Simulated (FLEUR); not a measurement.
# ZrB (Fm-3m) in FLEUR: further runs, part 2 of 2

FLEUR MaX-R8.1 (later development tree). The steps go on from the part before.

### Step 3. Equation of state, PBE, 11.81 Å³/atom (volume scaled by 0.94)

Changes to inp.xml since step 2:

```diff
@@ -6,3 +6,3 @@
    <calculationSetup>
-      <cutoffs Kmax="4.5" Gmax="14.0" GmaxXC="14.0" numbands="0"/>
+      <cutoffs Kmax="4.65" Gmax="14.4" GmaxXC="14.4" numbands="0"/>
       <scfLoop itmax="60" minDistance="0.00001" maxIterBroyd="15" imix="Anderson" alpha="0.05" precondParam="0.0" spinf="2.0" sdNocoIR="T"/>
@@ -24,3 +24,3 @@
       <xi:include xmlns:xi="http://www.w3.org/2001/XInclude" href="sym.xml"> </xi:include>
-      <bulkLattice scale="1.0">
+      <bulkLattice scale="0.9795861087">
          <bravaisMatrix>
@@ -34,3 +34,3 @@
       <species name="Zirconium (Zr)" element="Zr" atomicNumber="40">
-         <mtSphere radius="2.47" gridPoints="817" logIncrement="0.016"/>
+         <mtSphere radius="2.39" gridPoints="817" logIncrement="0.016"/>
          <atomicCutoffs lmax="10" lnonsphr="10"/>
@@ -50,3 +50,3 @@
       <species name="Boron (B)" element="B" atomicNumber="5">
-         <mtSphere radius="1.6" gridPoints="529" logIncrement="0.019"/>
+         <mtSphere radius="1.55" gridPoints="529" logIncrement="0.019"/>
          <atomicCutoffs lmax="8" lnonsphr="8"/>
```

Potentials or basis: all-electron, FLAPW.

Started as:

```console
$ inpgen -f crystal.txt -profile fastHighL
$ # inp.xml edited to the form shown
$ fleur_MPI -warn_only
```

What it wrote:

```text
Welcome to FLEUR        (www.flapw.de)
      MaX-Release 8.1          (www.max-centre.eu)

 ========== k-point set info ==========
 Selected k-point list: default-1
 k-point list type: mesh
 10 x 10 x 10
 Number of k points: 47

 ------------Calculation Setup---------------------------
 Number of MPI-tasks      :            1
 Number of PE/node        :            1
 Number of OMP-threads    :            1
 Most efficient MPI parallelization for:
           1          47
 Additional eigenvalue parallelization possible
 Number of basis functions:          353
 Approximate size of matrices (H+S) per k-point:         0.002 GB
 --------------------------------------------------------
************FLEUR-Warning*****************
Error message: core-state search did not converge within the iteration limit; Continue with best solution found?
Error occurred in subroutine: differ
Hint: n=5 l=0 j=0.50000 state of atom with Z=40: achieved |de|=1.1206E-06, target=1.0000E-07. A finer radial mesh (smaller logIncrement / more gridPoints) may help reach full convergence.
Error from PE:0/1
*****************************************
Nuclear radius smaller than smallest radial mesh point for atom type 2 -- skipping its core isomer shift
Nuclear radius smaller than smallest radial mesh point for atom type 2 -- skipping its isomer shift
 Iteration:     1   Distance:      13.04458572 me/bohr^3
Nuclear radius smaller than smallest radial mesh point for atom type 2 -- skipping its core isomer shift
Nuclear radius smaller than smallest radial mesh point for atom type 2 -- skipping its isomer shift
 Iteration:     2   Distance:      11.55756495 me/bohr^3
Nuclear radius smaller than smallest radial mesh point for atom type 2 -- skipping its core isomer shift
Nuclear radius smaller than smallest radial mesh point for atom type 2 -- skipping its isomer shift
 Iteration:     3   Distance:       3.87985019 me/bohr^3
Nuclear radius smaller than smallest radial mesh point for atom type 2 -- skipping its core isomer shift
Nuclear radius smaller than smallest radial mesh point for atom type 2 -- skipping its isomer shift
 Iteration:     4   Distance:       2.24960216 me/bohr^3
Nuclear radius smaller than smallest radial mesh point for atom type 2 -- skipping its core isomer shift
Nuclear radius smaller than smallest radial mesh point for atom type 2 -- skipping its isomer shift
 Iteration:     5   Distance:       0.90279021 me/bohr^3
Nuclear radius smaller than smallest radial mesh point for atom type 2 -- skipping its core isomer shift
Nuclear radius smaller than smallest radial mesh point for atom type 2 -- skipping its isomer shift
 Iteration:     6   Distance:       0.44141623 me/bohr^3
Nuclear radius smaller than smallest radial mesh point for atom type 2 -- skipping its core isomer shift
Nuclear radius smaller than smallest radial mesh point for atom type 2 -- skipping its isomer shift
 Iteration:     7   Distance:       0.12322083 me/bohr^3
Nuclear radius smaller than smallest radial mesh point for atom type 2 -- skipping its core isomer shift
Nuclear radius smaller than smallest radial mesh point for atom type 2 -- skipping its isomer shift
 Iteration:     8   Distance:       0.01526048 me/bohr^3
Nuclear radius smaller than smallest radial mesh point for atom type 2 -- skipping its core isomer shift
Nuclear radius smaller than smallest radial mesh point for atom type 2 -- skipping its isomer shift
 Iteration:     9   Distance:       0.01718407 me/bohr^3
Nuclear radius smaller than smallest radial mesh point for atom type 2 -- skipping its core isomer shift
Nuclear radius smaller than smallest radial mesh point for atom type 2 -- skipping its isomer shift
 Iteration:    10   Distance:       0.00117027 me/bohr^3
Nuclear radius smaller than smallest radial mesh point for atom type 2 -- skipping its core isomer shift
Nuclear radius smaller than smallest radial mesh point for atom type 2 -- skipping its isomer shift
 Iteration:    11   Distance:       0.00131642 me/bohr^3
Nuclear radius smaller than smallest radial mesh point for atom type 2 -- skipping its core isomer shift
Nuclear radius smaller than smallest radial mesh point for atom type 2 -- skipping its isomer shift
 Iteration:    12   Distance:       0.00003533 me/bohr^3
Nuclear radius smaller than smallest radial mesh point for atom type 2 -- skipping its core isomer shift
Nuclear radius smaller than smallest radial mesh point for atom type 2 -- skipping its isomer shift
 Iteration:    13   Distance:       0.00006150 me/bohr^3
Nuclear radius smaller than smallest radial mesh point for atom type 2 -- skipping its core isomer shift
Nuclear radius smaller than smallest radial mesh point for atom type 2 -- skipping its isomer shift
 Iteration:    14   Distance:       0.00000241 me/bohr^3

 ********************************************************************
 Run finished successfully
 Stop message:
   all done
 ********************************************************************
```

Run time: 27 s. Hardware: 1 thread of Arm Neoverse V2, shared host; peak memory 0.08 GiB.

What came out:

```
Free energy                                           : -98615.8099 eV
Band gap on the k mesh                                : none (metal or under the smearing width)
Valence electrons inside the program's atomic spheres : Zr 9.82; B 1.49 (radii Zr 2.39, B 1.55 bohr)
```

### Step 4. Equation of state, PBE, 12.07 Å³/atom (volume scaled by 0.96)

Changes to inp.xml since step 3:

```diff
@@ -24,3 +24,3 @@
       <xi:include xmlns:xi="http://www.w3.org/2001/XInclude" href="sym.xml"> </xi:include>
-      <bulkLattice scale="0.9795861087">
+      <bulkLattice scale="0.9864848297">
          <bravaisMatrix>
```

Started as:

```console
$ inpgen -f crystal.txt -profile fastHighL
$ # inp.xml edited to the form shown
$ fleur_MPI -warn_only
```

Run time: 29 s. Hardware: 1 thread of Arm Neoverse V2, shared host; peak memory 0.09 GiB.

It converged, with:

| Item | Value |
| --- | --- |
| Free energy | -98615.9683 eV |
| Band gap on the k mesh | none (metal or under the smearing width) |
| Valence electrons inside the program's atomic spheres | Zr 9.78; B 1.47 (radii Zr 2.39, B 1.55 bohr) |

### Step 5. Equation of state, PBE, 12.57 Å³/atom

Changes to inp.xml since step 4:

```diff
@@ -24,3 +24,3 @@
       <xi:include xmlns:xi="http://www.w3.org/2001/XInclude" href="sym.xml"> </xi:include>
-      <bulkLattice scale="0.9864848297">
+      <bulkLattice scale="1.0000000000">
          <bravaisMatrix>
```

Started as:

```console
$ inpgen -f crystal.txt -profile fastHighL
$ # inp.xml edited to the form shown
$ fleur_MPI -warn_only
```

It took 29 s on 1 thread of Arm Neoverse V2, shared host; peak memory 0.09 GiB.

The run converged. Its results:

```
Free energy                                           : -98616.2235 eV
Band gap on the k mesh                                : none (metal or under the smearing width)
Valence electrons inside the program's atomic spheres : Zr 9.71; B 1.44 (radii Zr 2.39, B 1.55 bohr)
```

### Step 6. Equation of state, PBE, 13.07 Å³/atom (volume scaled by 1.04)

Changes to inp.xml since step 5:

```diff
@@ -24,3 +24,3 @@
       <xi:include xmlns:xi="http://www.w3.org/2001/XInclude" href="sym.xml"> </xi:include>
-      <bulkLattice scale="1.0000000000">
+      <bulkLattice scale="1.0131594038">
          <bravaisMatrix>
```

Potentials or basis: all-electron, FLAPW.

Started as:

```console
$ inpgen -f crystal.txt -profile fastHighL
$ # inp.xml edited to the form shown
$ fleur_MPI -warn_only
```

It took 31 s on 1 thread of Arm Neoverse V2, shared host; peak memory 0.09 GiB.

Results (log left out):

| Item | Value |
| --- | --- |
| Free energy | -98616.4075 eV |
| Band gap on the k mesh | none (metal or under the smearing width) |
| Valence electrons inside the program's atomic spheres | Zr 9.64; B 1.42 (radii Zr 2.39, B 1.55 bohr) |

### Step 7. Equation of state, PBE, 13.32 Å³/atom (volume scaled by 1.06)

Changes to inp.xml since step 6:

```diff
@@ -24,3 +24,3 @@
       <xi:include xmlns:xi="http://www.w3.org/2001/XInclude" href="sym.xml"> </xi:include>
-      <bulkLattice scale="1.0131594038">
+      <bulkLattice scale="1.0196128224">
          <bravaisMatrix>
```

Started as:

```console
$ inpgen -f crystal.txt -profile fastHighL
$ # inp.xml edited to the form shown
$ fleur_MPI -warn_only
```

Wall time 31 s (1 thread of Arm Neoverse V2, shared host); peak memory 0.09 GiB.

It converged, with:

- Free energy: -98616.4763 eV
- Band gap on the k mesh: none (metal or under the smearing width)
- Valence electrons inside the program's atomic spheres: Zr 9.61; B 1.40 (radii Zr 2.39, B 1.55 bohr)
